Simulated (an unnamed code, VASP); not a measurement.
EuS, level by level in two programs

```xyz
2
Lattice="0.0000 2.9982 2.9982 2.9982 0.0000 2.9982 2.9982 2.9982 0.0000" Properties=species:S:1:pos:R:3 pbc="T T T"
Eu    0.0000    0.0000    0.0000
S     2.9982    2.9982    2.9982
```

Change from the starting cell: volume scaled by 1.02.

Single points on this cell with VASP 6.6.1 and the unnamed code. Each row is one pair of runs. Alike in all rows: spin: collinear, ferromagnetic start; k mesh: 8 × 8 × 8; smearing: fermi-dirac, width 0.05 eV; VASP's potentials, cutoff: VASP PAW PBE potentials, release 64 (Eu, S), 520 eV.

```csv
level,"unnamed code's potentials, cutoff","gap on the k mesh at the Fermi level (eV), VASP","gap on the k mesh at the Fermi level (eV), the unnamed code","pressure (GPa), VASP","pressure (GPa), the unnamed code","net moment per atom (μB), VASP","net moment per atom (μB), the unnamed code"
PBE,"JTH PAW, 780 eV",none,none,-3.6,-3.9,3.49,3.49
PBE,"unnamed-code PAW, 420 eV",none,none,-3.6,-3.3,3.49,3.49
PBE,"PseudoDojo 3+ lanthanides with PseudoDojo standard (PBE files), 770 eV",none,none,-3.6,-11.5,3.49,0.00
PBEsol,"unnamed-code PAW, 420 eV",none,none,-6.4,-6.1,3.49,3.49
```

Pressure (GPa): the two programs differ by at most 7.95; net moment per atom (μB): the two programs differ by at most 3.492.

A gap of «none» marks a metal or a gap that the smearing closes.

In some rows the two programs ended in different magnetic states.

Caveats: spin-orbit coupling is left out, which moves the levels of the heavy elements (some rows); a cell with one magnetic atom can't hold antiferromagnetic order, which such compounds often take (some rows); without U or exact exchange the f levels are misplaced, which can close gaps and shift moments and volumes (some rows); the PAW data sets were made with another functional, which shifts forces and pressure a little (VASP); the 4f electrons are frozen in the core as for a trivalent ion, so they carry no moment and show no levels, and Eu and Yb are often divalent (unnamed code); the starting moments weren't kept (unnamed code); the PAW data sets come from PBE, with cores solved anew for the run's functional, which leaves a small shift of forces and pressure (unnamed code).

Wall times: PBE single point in the unnamed code (3 runs), 5 to 7.1 s each on 1 to 2 threads; PBEsol single point in the unnamed code, 5.3 s on one thread. They ran on various Arm Neoverse and Intel Xeon processors. The times give a sense of scale, and aren't a controlled comparison. The hosts were shared with other jobs. The unnamed code was a development build.
